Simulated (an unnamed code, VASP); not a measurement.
## Tl: VASP beside the unnamed code

The input INCAR:

```
SYSTEM = Tl
PREC = Accurate
ENCUT = 600
EDIFF = 1E-6
ISMEAR = 0
SIGMA = 0.1
LREAL = .False.
LASPH = .True.
NELM = 100
ALGO = Normal
ISIF = 3
LWAVE = .False.
LCHARG = .False.
GGA = PE
IBRION = 2
NSW = 80
EDIFFG = -0.05
```

File KPOINTS:

```
regular mesh
0
Gamma
  10 10 10
  0 0 0
```

POSCAR

```
Tl
1.0
   -1.5724894136      1.5724894136      1.4702072501
    1.5724894136     -1.5724894136      1.4702072501
    1.5724894136      1.5724894136     -1.4702072501
Tl
1
Direct
    0.0000000000      0.0000000000      0.0000000000
```

Input for the unnamed code:

```yaml
crystal:
  lattice:
    - [-1.5724894136, 1.5724894136, 1.4702072501]
    - [1.5724894136, -1.5724894136, 1.4702072501]
    - [1.5724894136, 1.5724894136, -1.4702072501]
  atoms:
    - { symbol: Tl, position: [0.0, 0.0, 0.0] }
basis:
  ecutwfc: 420
kpoints:
  mp_grid: { grid: [10, 10, 10] }
hamiltonian:
  xc: pbe
scf:
  occupations: { method: gaussian, width: 0.1 }
output:
  forces: true
  stress: true
  eigenvalues: true
relax:
  adjacent_minimum: "off"
  f_tol: 0.05
  max_steps: 60
  cell: { stress_tol: 0.5 }
```

Alike in both runs: task relaxation of cell and atoms; functional PBE; k mesh 10 × 10 × 10; occupations gaussian, width 0.1 eV; no spin polarisation.

|  | VASP | unnamed code |
| --- | --- | --- |
| version | VASP 6.6.1 | unnamed code |
| potentials or method | VASP PAW PBE potentials, release 64 (Tl_d) | scalar-relativistic, plane waves, PAW |
| plane-wave cutoff (eV) | 600 | 420 |
| valence electrons in the cell | 13 | 13 |

|  | VASP | unnamed code | unnamed code less VASP |
| --- | --- | --- | --- |
| gap on the k mesh at the Fermi level, each at its own relaxed structure (eV) | none | none | - |
| relaxed volume (Å³/atom) | 30.60 | 31.07 | +0.469 |
| relaxed cell length with the largest relative difference (Å) | 3.413 | 3.431 | +0.0179 |
| energy change over the relaxation (meV/atom) | -3942 | -3949 | -7.6 |

A gap of «none» marks a metal or a gap that the smearing closes.

Caveats: the volume moved by over 15 % (VASP). The runs have no spin-orbit coupling, so splittings on Tl are missing.

Time and hardware:

|  | VASP | unnamed code |
| --- | --- | --- |
| wall time | not given | 15 s |
| run on | 1 core | 1 thread |
| processor | Intel Xeon Platinum 8488C (Sapphire Rapids) | not recorded |
| launch command | `mpirun -np 1 vasp_std > vasp.out` | `dft run input.yaml --threads 1 --pin off --max-ram 1331MiB --backend cpu --events-out ev --progress --plain --runs-dir out` |

Each run was timed once on a host shared with other jobs, which can slow it. The unnamed code's time covers its whole relaxation, of 12 steps. The unnamed code was a development build. These times show the scale of the cost.
